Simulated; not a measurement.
## NbRu: one input, then a changed one

The cell is COD entry 1523398, as deposited and not checked against the literature; nothing was relaxed. The listed cell was then made from it by scaling, straining or moving an atom.

First run: DFT, PBE, all-electron LAPW, scalar-relativistic.

Command: `dft run input.yaml --threads 1 --pin off --max-ram 2048MiB --backend cpu --events-out ev --progress --plain --runs-dir out` The run took 54 s on 1 thread of Arm Neoverse V1, on a shared host, peak memory 0.67 GiB.

```yaml
crystal:
  lattice:
    - [3.2000404039, 0.0, 0.0]
    - [0.0, 3.2000404039, 0.0]
    - [0.0, 0.0, 3.15216]
  atoms:
    - { symbol: Nb, position: [0.0, 0.0, 0.0] }
    - { symbol: Ru, position: [0.5, 0.5, 0.5] }
kpoints:
  mp_grid: { grid: [11, 11, 11] }
scf:
  occupations: { method: fermi_dirac, width: 0.03 }
hamiltonian:
  xc: pbe
  pseudopotentials: { kind: all_electron, lapw: { basis_error: 0.00025 } }
output:
  forces: true
  stress: true
  eigenvalues: true
```

Result: converged; pressure -2.38 GPa; 10 SCF iterations.

Spin polarisation is left out, and whether a magnetic state lies lower isn't shown here.

The input is then changed:

```diff
@@ -11,4 +11,5 @@
 scf:
   occupations: { method: fermi_dirac, width: 0.03 }
+  n_extra_bands: 4
 hamiltonian:
   xc: pbe
@@ -18,3 +19,5 @@
   stress: true
   eigenvalues: true
+basis:
+  xc_grid: 1
```

Predict the outcome of the changed run.

It converged; energy at zero smearing 0.0 meV/atom from the first run; pressure -2.38 GPa; 10 SCF iterations.
